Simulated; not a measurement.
# TiFe (Pm-3m): a series of runs

One crystal, TiFe, is run at these levels: RPBE, revPBE; tasks: relaxation of cell and atoms.

Program: an electronic-structure code. These are calculated values, not measurements. Logs are shortened: lines on timing, memory, paths and dates and some standing lists are left out, and cuts for length are marked.

## (1) The crystal as given

The structure is cubic, space group Pm-3m (No. 221). The conventional cell has a = 2.976 Å, b = 2.976 Å, c = 2.976 Å, α = 90.00°, β = 90.00°, γ = 90.00°. Fe (site symmetry m-3m) is surrounded by 8 Ti at 2.58 Å. Ti (site symmetry m-3m) has 8 Fe at 2.58 Å as nearest neighbours.

## (2) Relaxation of cell and atoms, RPBE, collinear spin, ferromagnetic start

input.yaml reads:

```yaml
crystal:
  lattice:
    - [2.976, 0.0, 0.0]
    - [0.0, 2.976, 0.0]
    - [0.0, 0.0, 2.976]
  atoms:
    - { symbol: Fe, position: [0.0, 0.0, 0.0], spin: 3.0 }
    - { symbol: Ti, position: [0.5, 0.5, 0.5], spin: 1.0 }
hamiltonian:
  xc: rpbe
  pseudopotentials: { kind: paw }
magnetization:
  spin_polarized: true
kpoints:
  mp_grid: { grid: [9, 9, 9] }
scf:
  occupations: { method: fermi_dirac, width: 0.05 }
output:
  forces: true
  stress: true
  write_density: true
  write_potential: true
  elf: true
  volumetric_format: npy
relax:
  f_tol: 0.01
  max_steps: 40
  cell: { stress_tol: 0.05 }
```

Potentials or basis: built-in PAW.

Started as:

```bash
$ dft run input.yaml --threads 2 --pin off --max-ram 5632MiB --backend cpu --events-out ev --progress --plain --runs-dir out
```

The log of the run:

```text
Warning: RAYON_NUM_THREADS=2 ignored (pool sized by the plan → 2); use --threads N
Engine: dft, x86_64-unknown-linux-gnu
Pseudopotentials: kind: paw
Pseudopotential: Fe, paw, valence charge 16, recommended cutoff 420 eV (normal), Fe.paw
Pseudopotential: Ti, paw, valence charge 12, recommended cutoff 420 eV (normal), Ti.paw
Functional definition: RPBE
  parameter kappa = 0.804
  parameter beta = 0.06672455060314922
  exchange = rpbe_x(kappa = kappa, mu = beta*pi^2/3)
  correlation = pbe_c(beta = beta)
Crystal: 2 atoms, lattice volume = 26.357 Å³
Basis set: ecut = 420 eV, 485 PW (Γ), exchange–correlation on 40×40×40 points (8 copies of the dense FFT grid, shifted against one another)
Bands: 20, of which v1, the nominal top of the filled ones, is band 14 counted from 1 (13 counted from 0)
Symmetry: 48 space group operations
Space group: Pm-3m (ITA 221), of the structure as read, at distance tolerance 3.0e-5 Å
Magnetic group: BNS 221.92 (UNI 1594), of the structure as read, at distance tolerance 3.0e-5 Å
k-points: 35 of 729
Non-local potential: Fe, projectors of the file, l = 0: 3, l = 1: 2, l = 2: 3, l = 3: 1
Non-local potential: Ti, projectors of the file, l = 0: 3, l = 1: 2, l = 2: 3, l = 3: 1
PAW form: soft (Blöchl's): semilocal exchange-correlation on the pseudo side does not see the compensation charge
PAW frozen core: Fe, regenerated for the run's functional, and the local potential with it (the file was generated under x = pbe(κ = 0.804, μ = 0.2195149727645171), c = pbe(β = 0.06672455060314922))
PAW frozen core: Ti, regenerated for the run's functional, and the local potential with it (the file was generated under x = pbe(κ = 0.804, μ = 0.2195149727645171), c = pbe(β = 0.06672455060314922))
PAW one-centre angular grid: Fe, 590 points (default); XC on 64 Gauss nodes
PAW one-centre angular grid: Ti, 590 points (default); XC on 64 Gauss nodes
Initial density: superposition of atomic densities (chi_scale 0.1, normalization cell)
Starting moments: Σ|m| = 4 μB on 2 of 2 sites
Initial wavefunctions: pseudopotential atomic-orbital guess
Functional: x = rpbe, c = pbe(β = 0.06672455060314922)
SCF iter   1: F=—  HF=-6988.640785 eV  |F-HF|=—  |Δ(HF+E_count)|=         —  Δρ=9.23e-2 (↑9.23e-2 ↓3.60e-2)  dr2=1.69e0  dr2_m=7.10e-1  M=2.341 μB ∫|m|=2.487 μB  β_m=0.30  ethr=3.10e-3  ⟨swp⟩=3.8  Hψ=5288  notcnv=0
Mixer restart at iter 1: flushing history
preconditioner: auto → none  [metal: Δε(μ)=0.019 eV  Ē_g=5.695 eV  σ=0.050 eV  W_gap=0.10  n_scr=6 (ndim 8)  ℏωp=25.1 eV  f_vac=0.000  D(μ)=3.09/eV (n_scr^D=32)  sad-step TF]
SCF iter   2: F=—  HF=-6988.302590 eV  |F-HF|=—  |Δ(HF+E_count)|=   3.38e-1  Δρ=6.21e-2 (↑6.21e-2 ↓3.51e-2)  dr2=5.65e-1  dr2_m=4.99e-1  M=2.098 μB ∫|m|=2.366 μB  β_m=0.55  ethr=3.10e-3  ⟨swp⟩=2.4  Hψ=2528  notcnv=0  defer=40
SCF iter   3: F=—  HF=-6989.380788 eV  |F-HF|=—  |Δ(HF+E_count)|=    1.08e0  Δρ=6.46e-2 (↑6.46e-2 ↓3.71e-2)  dr2=1.22e0  dr2_m=3.52e-1  M=1.417 μB ∫|m|=2.391 μB  β_m=0.49  ethr=2.02e-3  ⟨swp⟩=3.2  Hψ=3053  notcnv=0  defer=40
SCF iter   4: F=—  HF=-6989.603507 eV  |F-HF|=—  |Δ(HF+E_count)|=   2.23e-1  Δρ=2.98e-2 (↑2.33e-2 ↓2.98e-2)  dr2=6.19e-2  dr2_m=1.57e-1  M=1.042 μB ∫|m|=2.439 μB  β_m=0.29  ethr=2.02e-3  ⟨swp⟩=2.8  Hψ=2879  notcnv=0  defer=41
SCF iter   5: F=—  HF=-6990.384037 eV  |F-HF|=—  |Δ(HF+E_count)|=         —  Δρ=1.06e-1 (↑1.06e-1 ↓9.33e-2)  dr2=4.65e-2  dr2_m=2.35e0  M=0.043 μB ∫|m|=1.101 μB  β_m=1.00  ethr=2.21e-4  ⟨swp⟩=2.4  Hψ=2303  notcnv=0  defer=41
Mixer restart at iter 5: flushing history
SCF iter   6: F=—  HF=-6990.118582 eV  |F-HF|=—  |Δ(HF+E_count)|=   2.65e-1  Δρ=3.97e-2 (↑1.90e-2 ↓3.97e-2)  dr2=7.68e-1  dr2_m=2.65e-2  M=0.062 μB ∫|m|=0.883 μB  β_m=0.64  ethr=1.79e-4  ⟨swp⟩=2.9  Hψ=3298  notcnv=0  defer=46
SCF iter   7: F=—  HF=-6990.546597 eV  |F-HF|=—  |Δ(HF+E_count)|=   4.28e-1  Δρ=9.08e-2 (↑9.08e-2 ↓4.85e-2)  dr2=4.36e0  dr2_m=1.12e-1  M=-0.016 μB ∫|m|=0.586 μB  β_m=0.36  ethr=1.79e-4  ⟨swp⟩=4.0  Hψ=3949  notcnv=0  defer=15  recentre
SCF iter   8: F=—  HF=-6990.066598 eV  |F-HF|=—  |Δ(HF+E_count)|=   4.80e-1  Δρ=2.00e-2 (↑8.53e-3 ↓2.00e-2)  dr2=3.23e-2  dr2_m=4.92e-2  M=0.017 μB ∫|m|=0.700 μB  β_m=0.35  ethr=1.79e-4  ⟨swp⟩=3.4  Hψ=3830  notcnv=0  defer=18
SCF iter   9: F=—  HF=-6990.067485 eV  |F-HF|=—  |Δ(HF+E_count)|=   8.87e-4  Δρ=1.29e-2 (↑1.24e-2 ↓1.29e-2)  dr2=3.85e-4  dr2_m=3.84e-2  M=-0.001 μB ∫|m|=0.567 μB  β_m=0.22  ethr=1.15e-4  ⟨swp⟩=2.3  Hψ=2328  notcnv=0  defer=12
SCF iter  10: F=—  HF=-6990.072618 eV  |F-HF|=—  |Δ(HF+E_count)|=   5.13e-3  Δρ=7.70e-3 (↑7.70e-3 ↓6.06e-3)  dr2=8.97e-3  dr2_m=9.49e-3  M=-0.012 μB ∫|m|=0.351 μB  β_m=0.35  ethr=1.38e-6  ⟨swp⟩=3.0  Hψ=3032  notcnv=0  defer=12
SCF iter  11: F=—  HF=-6990.074123 eV  |F-HF|=—  |Δ(HF+E_count)|=   1.51e-3  Δρ=5.03e-3 (↑5.03e-3 ↓3.33e-3)  dr2=5.14e-3  dr2_m=3.24e-3  M=-0.007 μB ∫|m|=0.013 μB  β_m=0.85  ethr=1.38e-6  ⟨swp⟩=3.0  Hψ=3130  notcnv=0  defer=12
SCF iter  12: F=—  HF=-6990.073636 eV  |F-HF|=—  |Δ(HF+E_count)|=   4.88e-4  Δρ=2.05e-3 (↑2.05e-3 ↓1.01e-3)  dr2=1.51e-3  dr2_m=1.82e-4  M=-0.003 μB ∫|m|=0.062 μB  β_m=0.91  ethr=1.38e-6  ⟨swp⟩=2.2  Hψ=3156  notcnv=0  defer=5
SCF iter  13: F=—  HF=-6990.073543 eV  |F-HF|=—  |Δ(HF+E_count)|=   9.31e-5  Δρ=7.87e-4 (↑7.87e-4 ↓6.03e-4)  dr2=1.79e-5  dr2_m=1.14e-4  M=-0.001 μB ∫|m|=0.033 μB  β_m=0.96  ethr=1.38e-6  ⟨swp⟩=2.0  Hψ=2381  notcnv=0  defer=5
[... 23 lines left out ...]
SCF iter   8: F=-6990.073621 eV  HF=-6990.073621 eV  |F-HF|=8.48e-9  |Δ(HF+E_count)|=   2.29e-8  Δρ=3.88e-6 (↑3.88e-6 ↓3.58e-6)  dr2=1.12e-8  dr2_m=1.81e-11  M=0.000 μB ∫|m|=0.000 μB  ethr=1.55e-11  ⟨swp⟩=4.3  Hψ=6904  notcnv=0
the starting moments were not kept: the SCF closed with an absolute magnetisation of 3.7e-5 μB, where they sum to 4 μB in size (2 sites). That is at most 0.1 of that sum. Measured as dr2_m measures the in/out step, that magnetisation stands 7.3e-10 eV from none, at or under the dr2_threshold of 2.0e-7 eV: it is no larger than a step whose dr2_m would equal this threshold.
SCF 2 converged in 8 iterations: F = -6990.073621 eV  dr2 = 1.12e-8
relax step   2: F+E_penalty+E_count = -6990.07362147 eV  Δ(F+E_penalty+E_count) = -6.434e-5 eV  max|allowed force component| = 4.109e-30 eV/Å  Δτ_max = 0.0000 Å  P = +0.002 GPa  Ω = 26.421 Å³  energy of the carried Pulay correction = -2.329e-5 eV  (8 SCF iters, dr2 threshold 2.00e-7 eV, accepted)
Initial wavefunctions: pseudopotential atomic-orbital guess (no wavefunctions were taken with the density)
iter 1 solved again at ethr=7.64e-9 eV; its pass at ethr=3.10e-3 eV (dr2=2.14e-6 eV) is discarded
SCF iter   1: F=—  HF=-6990.073437 eV  |F-HF|=—  |Δ(HF+E_count)|=         —  Δρ=2.83e-4 (↑2.83e-4 ↓2.83e-4)  dr2=1.75e-6  dr2_m=6.55e-11  M=0.000 μB ∫|m|=0.000 μB  β_m=0.65  ethr=7.64e-9  ⟨swp⟩=3.0  Hψ=9572  notcnv=0
preconditioner: auto → none  [metal: Δε(μ)=0.144 eV  Ē_g=4.655 eV  σ=0.050 eV  W_gap=0.45  n_scr=0 (ndim 8)  ℏωp=25.0 eV  f_vac=0.000  D(μ)=0.65/eV (n_scr^D=6)]
SCF iter   2: F=—  HF=-6990.073623 eV  |F-HF|=—  |Δ(HF+E_count)|=   1.85e-4  Δρ=9.92e-5 (↑9.91e-5 ↓9.92e-5)  dr2=2.33e-7  dr2_m=3.34e-11  M=0.000 μB ∫|m|=0.000 μB  β_m=0.64  ethr=6.26e-9  ⟨swp⟩=1.0  Hψ=1400  notcnv=0
SCF iter   3: F=—  HF=-6990.073648 eV  |F-HF|=—  |Δ(HF+E_count)|=   2.57e-5  Δρ=1.36e-5 (↑1.36e-5 ↓1.30e-5)  dr2=1.18e-7  dr2_m=3.32e-11  M=0.000 μB ∫|m|=0.000 μB  β_m=0.46  ethr=8.32e-10  ⟨swp⟩=2.1  Hψ=1890  notcnv=0
SCF iter   4: F=—  HF=-6990.073648 eV  |F-HF|=—  |Δ(HF+E_count)|=   1.81e-8  Δρ=1.42e-6 (↑1.42e-6 ↓9.71e-7)  dr2=1.03e-9  dr2_m=2.13e-11  M=0.000 μB ∫|m|=0.000 μB  β_m=0.73  ethr=4.21e-10  ⟨swp⟩=2.0  Hψ=1811  notcnv=0
SCF iter   5: F=—  HF=-6990.073648 eV  |F-HF|=—  |Δ(HF+E_count)|=   5.21e-7  Δρ=9.72e-7 (↑5.15e-7 ↓9.72e-7)  dr2=3.52e-10  dr2_m=2.20e-11  M=0.000 μB ∫|m|=0.000 μB  β_m=0.68  ethr=3.68e-12  ⟨swp⟩=2.0  Hψ=2400  notcnv=0
SCF iter   6: F=—  HF=-6990.073648 eV  |F-HF|=—  |Δ(HF+E_count)|=  7.46e-11  Δρ=5.27e-7 (↑2.61e-7 ↓5.27e-7)  dr2=6.59e-11  dr2_m=1.55e-11  M=0.000 μB ∫|m|=0.000 μB  β_m=0.84  ethr=1.26e-12  ⟨swp⟩=2.3  Hψ=1971  notcnv=0
SCF iter   7: F=—  HF=-6990.073648 eV  |F-HF|=—  |Δ(HF+E_count)|=  2.78e-10  Δρ=1.93e-7 (↑1.93e-7 ↓1.38e-7)  dr2=3.34e-12  dr2_m=5.39e-12  M=0.000 μB ∫|m|=0.000 μB  β_m=0.92  ethr=1.00e-12  ⟨swp⟩=2.3  Hψ=2023  notcnv=0
SCF iter   8: F=-6990.073648 eV  HF=-6990.073648 eV  |F-HF|=6.37e-12  |Δ(HF+E_count)|=  2.00e-11  Δρ=1.27e-7 (↑1.27e-7 ↓7.23e-8)  dr2=7.39e-12  dr2_m=2.32e-13  M=0.000 μB ∫|m|=0.000 μB  ethr=1.00e-12  ⟨swp⟩=3.9  Hψ=5157  notcnv=0
the starting moments were not kept: the SCF closed with an absolute magnetisation of 3.7e-6 μB, where they sum to 4 μB in size (2 sites). That is at most 0.1 of that sum. Measured as dr2_m measures the in/out step, that magnetisation stands 7.2e-12 eV from none, at or under the dr2_threshold of 2.0e-11 eV: it is no larger than a step whose dr2_m would equal this threshold.
SCF 3 converged in 8 iterations: F = -6990.073648 eV  dr2 = 7.39e-12
relax step   3: F+E_penalty+E_count = -6990.07364772 eV  Δ(F+E_penalty+E_count) = -2.625e-5 eV  max|allowed force component| = 4.174e-30 eV/Å  Δτ_max = 0.0000 Å  P = +0.001 GPa  Ω = 26.421 Å³  stress off target by 7.56e-4 GPa  SCF on the basis re-selected at this cell (its energy is not comparable with the rows above)  (8 SCF iters)
basis re-selected at this cell: Δ(F+E_penalty+E_count) = -2.625e-5 eV, ΔP = -0.002 GPa vs the last step (what re-selecting the basis moved, of the pressure what is left beyond the Pulay correction that the steps carried, after the strain that the cell walked since its last selection, with what the two solves' SCF thresholds leave and, on support functions, any second-order correction that the steps lacked; it is no measure of the basis error at this ecutwfc). This SCF's stress stands 7.56e-4 GPa from its target on what of the cell is left free (relax.cell.stress_tol is 5.00e-2 GPa) and its largest allowed force component is 4.17e-30 eV/Å (relax.f_tol is 1.00e-2 eV/Å): within both
SCF converged after 8 iterations
Magnetization: 0.0000 μB (14.0000 up, 14.0000 down)
Absolute magnetization: 0.0000 μB (∫|ρ↑−ρ↓|, with the PAW one-centre terms)
Spin contamination: 0.0000 ħ² per cell (⟨S²⟩ above its minimum at these occupations)
Per-site moments (μB) at R_I (Å): [(-1.7948157528706176e-6, 1.0639911655780074), (1.1930385163893703e-6, 1.0639911655780074)]
Free energy (F): -6990.073648 eV
Harris-Foulkes:  -6990.073648 eV  (|F-HF|=6.37e-12)
Internal energy: -6990.068645 eV  (E = F + TS)
E sigma→0 (E₀):  -6990.071146 eV
Entropy (-TS):   -0.005003 eV (-2.501 meV/atom)
Fermi energy:    17.046714 eV
--- Per-component energies (eV) ---
  E_band       = -353.438960
  E_kinetic    = 628.113865
  E_local      = -2963.968635  (includes V_loc(G=0)·N_el)
  E_nonlocal   = 219.393270
  E_hartree    = 1253.015066
  E_xc         = -217.484490
  E_vxc        = -276.143939  (∫ρ·V_xc dr)
  E_paw        = -2421.144135  (= ΣΔE_a)
  E_vpaw       = -466.864375  (= ΣTr[D̂ρ^β])
  E_aug_tail   = 0.000853  (compensation charges beyond the density's cutoff)
  E_ewald      = -3487.894051
  E_core_change = -0.100389  (= ΣΔE_core)
  E_smearing   = -0.005003  (= −TS)
  E_closure    = 0.000000  (closes the sum)
  Σ components = -6990.073648   (vs F -6990.073648, Δ=0.00e0)
--- Forces (eV/Å), atoms counted from 1 ---
  atom   1  Fe     0.00000000    -0.00000000     0.00000000
  atom   2  Ti     0.00000000     0.00000000    -0.00000000
  max |Σ_I F_I| component: 6.38e-30 eV/Å
--- Stress (GPa, compression-positive) ---
        0.000756       0.000000       0.000000
        0.000000       0.000756      -0.000000
        0.000000      -0.000000       0.000756
  P = ⅓ Tr σ = 0.0008 GPa (0.008 kbar)
--- Band table (eV; the first three rows and the last of 70) ---
  k-point 0 ↑: bands = ["-69.9052", "-39.9497", "-35.8849", "-35.8849", "-35.8849", "-15.9882", "-15.9882", "-15.9882", "9.6816", "13.4940", "13.4940", "16.1123", "16.1123", "16.1123", "18.3615", "18.3615", "20.1763", "20.1763", "20.1763", "26.5004"]
  k-point 1 ↑: bands = ["-69.9049", "-39.9469", "-35.8883", "-35.8845", "-35.8845", "-16.0254", "-15.9859", "-15.9859", "9.9296", "13.6124", "13.6136", "16.0943", "16.0943", "16.1653", "18.2142", "18.4145", "19.8358", "19.8358", "20.1093", "25.4351"]
  k-point 2 ↑: bands = ["-69.9041", "-39.9397", "-35.8968", "-35.8833", "-35.8833", "-16.1185", "-15.9800", "-15.9800", "10.6392", "13.8938", "13.9542", "16.0579", "16.0579", "16.3079", "17.7964", "18.5056", "19.1152", "19.1152", "19.9311", "23.4761"]
  k-point 34 ↓: bands = ["-69.8972", "-39.8597", "-35.9154", "-35.9153", "-35.9153", "-16.2158", "-16.2158", "-16.2155", "14.7869", "14.9546", "14.9546", "15.2687", "15.2822", "15.2822", "17.2882", "17.2882", "20.3602", "20.3602", "24.5204", "25.5817"]
--- Relaxed structure (2 steps of the walk, 2 accepted, 1 SCFs on fresh bases) ---
  F+E_penalty+E_count = -6990.07364772 eV   max|allowed force component| = 4.174e-30 eV/Å   (the final SCF, on the basis selected at the relaxed cell)
  cell:  # Å, volume = 26.4211 Å³
    - [2.978402840542285, 4.012354050806741e-35, -8.024708101613482e-36]
    - [4.012354050806741e-35, 2.978402840542285, 0.0]
    - [-8.024708101613482e-36, 0.0, 2.978402840542285]
  atoms:
    - { symbol: Fe, position: [-2.3658337943926946e-40, 4.909093465297727e-91, -1.2272733663244316e-91] }
    - { symbol: Ti, position: [0.5, 0.5, 0.5] }
```

It took 2.5 s on 2 threads of AMD EPYC 9R45 (Zen 5), shared host; peak memory 0.4 GiB.

What came out:

```
Free energy                            : -6990.0736 eV
Relaxed volume                         : 13.21 Å³/atom
Relaxed cell                           : a = 2.978 Å, b = 2.978 Å, c = 2.978 Å, α = 90.00°, β = 90.00°, γ = 90.00°
Space group after relaxing (to 0.05 Å) : Pm-3m (No. 221)
Energy gained by relaxing              : 0.0 meV/atom
Ionic steps                            : 3
Pressure after relaxing                : 0.0 GPa
Band gap on the k mesh                 : none (metal or under the smearing width)
Net moment                             : 0.00 μB per cell
Absolute moment                        : 0.00 μB per cell
```

Final structure:
```
Fe Ti
1.0
     2.97840    0.00000    0.00000
     0.00000    2.97840    0.00000
     0.00000    0.00000    2.97840
Fe Ti
1 1
Direct
  0.00000 0.00000 0.00000
  0.50000 0.50000 0.50000
```

Levels at points of the mesh, in eV from the Fermi level:
Spin up:
```tsv
k point	band 10	band 11	band 12	band 13	band 14	band 15	band 16	band 17	band 18	band 19
(0.00, 0.00, 0.00)	-3.55	-3.55	-0.93	-0.93	-0.93	1.31	1.31	3.13	3.13	3.13
```
Spin down:
| k point | band 12 | band 13 | band 14 | band 15 | band 16 | band 17 |
| --- | --- | --- | --- | --- | --- | --- |
| (0.00, 0.00, 0.00) | -0.93 | -0.93 | -0.93 | 1.31 | 1.31 | 3.13 |

Caveat: the starting moments collapsed, and a magnetic state may lie lower; the plane-wave basis is chosen anew once the cell has moved, so the energies of steps on either side of that aren't comparable; the PAW data sets come from PBE, with cores solved anew for the run's functional, which leaves a small shift of forces and pressure; the starting moments weren't kept.

## (3) Relaxation of cell and atoms, revPBE, collinear spin, ferromagnetic start

Changes to input.yaml since step 2:

```diff
@@ -9,3 +9,3 @@
 hamiltonian:
-  xc: rpbe
+  xc: revpbe
   pseudopotentials: { kind: paw }
@@ -20,6 +20,2 @@
   stress: true
-  write_density: true
-  write_potential: true
-  elf: true
-  volumetric_format: npy
 relax:
```

Potentials or basis: built-in PAW.

Started as:

```bash
$ dft run input.yaml --threads 2 --pin off --max-ram 5632MiB --backend cpu --events-out ev --progress --plain --runs-dir out
```

Run time: 2.4 s. Hardware: 2 threads of AMD EPYC 9R45 (Zen 5), shared host; peak memory 0.39 GiB.

It converged, with:

| Property | Result |
| --- | --- |
| Free energy | -6987.4745 eV |
| Relaxed volume | 13.12 Å³/atom |
| Relaxed cell | a = 2.972 Å, b = 2.972 Å, c = 2.972 Å, α = 90.00°, β = 90.00°, γ = 90.00° |
| Space group after relaxing (to 0.05 Å) | Pm-3m (No. 221) |
| Energy gained by relaxing | 0.1 meV/atom |
| Ionic steps | 3 |
| Pressure after relaxing | 0.0 GPa |
| Net moment | 0.00 μB per cell |
| Absolute moment | 0.00 μB per cell |

Step by step:
```tsv
step	energy change (eV)	largest force (eV/Å)	volume (Å³)
1	0.0000	0.0000	26.36
2	-0.0003	0.0000	26.24
3	-0.0003	0.0000	26.24
```

Final structure:
```xyz
2
Lattice="2.9717 0.0000 0.0000 0.0000 2.9717 0.0000 0.0000 0.0000 2.9717" Properties=species:S:1:pos:R:3 pbc="T T T"
Fe    0.0000    0.0000    0.0000
Ti    1.4858    1.4858    1.4858
```

Caveat: the starting moments collapsed, and a magnetic state may lie lower; the plane-wave basis is chosen anew once the cell has moved, so the energies of steps on either side of that aren't comparable; the PAW data sets come from PBE, with cores solved anew for the run's functional, which leaves a small shift of forces and pressure; the starting moments weren't kept.
